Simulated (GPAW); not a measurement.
Input of a GPAW 26.7.0 run:

run.py

```python
import numpy as np
from ase.dft.bandgap import bandgap
from ase.io import read, write
from ase.units import GPa
from gpaw import GPAW, PW, setup_paths
from gpaw.spinorbit import soc_eigenstates

setup_paths.insert(0, '.')

atoms = read('POSCAR')

calc = GPAW(mode=PW(600),
            xc='PBEsol',
            kpts={'size': (6, 6, 3), 'gamma': True},
            occupations={'name': 'fermi-dirac', 'width': 0.05},
            nbands=24,
            convergence={'density': 1e-05, 'energy': 1e-05},
            maxiter=150,
            txt='gpaw.txt')
atoms.calc = calc
energy = atoms.get_potential_energy()
forces = atoms.get_forces()
stress = atoms.get_stress()
calc.write('gs.gpw')
write('result.traj', atoms)
print(f'Energy: {energy:.6f} eV')
print('Forces (eV/A):')
print(forces.round(4))
print('Stress (GPa):', (stress / GPa).round(3))
print('Fermi level:', round(calc.get_fermi_level(), 4), 'eV')
print(f'Gap: {bandgap(calc)[0]:.4f} eV, direct: {bandgap(calc, direct=True)[0]:.4f} eV')

path = atoms.cell.bandpath('GMKGALHA,LM,KH', npoints=100, eps=1e-4)
bs_calc = calc.fixed_density(kpts=path, symmetry='off', nbands=38,
                             convergence={'bands': 'CBM+6.0', 'eigenstates': 1e-6}, txt='bands.txt')
bs = bs_calc.band_structure()
bs.write('bs.json')
print(f'Gap on the path: {bandgap(bs_calc)[0]:.4f} eV')

soc = soc_eigenstates(bs_calc, theta=90, phi=45)
np.savetxt('soc_bands.dat', soc.eigenvalues(), fmt='%.4f')
mesh = soc_eigenstates('gs.gpw', theta=90, phi=45)
np.savetxt('soc_mesh.dat', mesh.eigenvalues(), fmt='%.4f')
print('Fermi level with spin-orbit coupling:', round(mesh.fermi_level, 4), 'eV')
```

POSCAR

```
HfS2
1.0
    3.6396641800      0.0000000000      0.0000000000
   -1.8198320900      3.1520416411      0.0000000000
    0.0000000000      0.0000000000      6.0555624700
Hf S
1 2
Direct
    0.0000000000      0.0000000000      0.0000000000
    0.3333333333      0.6666666667      0.2360479500
    0.6666666667      0.3333333333      0.7639520500
```

Potentials or basis: PAW data sets generated in the run's folder for this functional, pw.

The run is started by

```console
$ gpaw-setup -f PBEsol Hf S
$ OMP_NUM_THREADS=1 python run.py
```

(1) What does it give for the band gap along the path?

(2) Predict the largest force.

(3) Predict the pressure.

## Answers

(1) 1.03 eV, indirect (least direct gap 1.82 eV).

(2) 0.012 eV/Å.

(3) -1.2 GPa.

Caveat: spin-orbit coupling was added after a scalar SCF, so levels and gaps hold it while energy, forces, pressure and moments don't; this program's spin-orbit splittings come out too wide for heavy elements; this functional lacks dispersion, which binds the layers, so the pressure and a relaxed spacing across them are unreliable.

**Measured values to compare with.**

“Stress-Tuned Optical Transitions in Layered 1T-MX2 (M=Hf, Zr, Sn; X=S, Se) Crystals”, 2022, pmc:9565717 quotes, for a bulk crystal of HfS2: band gap 1.96 eV (indirect).

Against the measured gap of HfS2, 1.96 eV (indirect; quoted in “Stress-Tuned Optical Transitions in Layered 1T-MX2 (M=Hf, Zr, Sn; X=S, Se) Crystals”, 2022, pmc:9565717), the calculated 1.03 eV is off by -0.93 eV. The value is that of PBEsol, without temperature or zero-point motion. Semilocal functionals fall short of measured gaps as a rule. The cell is a database's relaxed one, not the measured one, which moves gaps too.

Run time: the PBEsol band structure behind this (3 atoms in its input) took 1.8 min (wall time) on one thread of Intel Xeon Platinum 8259CL (Skylake/Cascade Lake). The host was shared, so the time is rough.
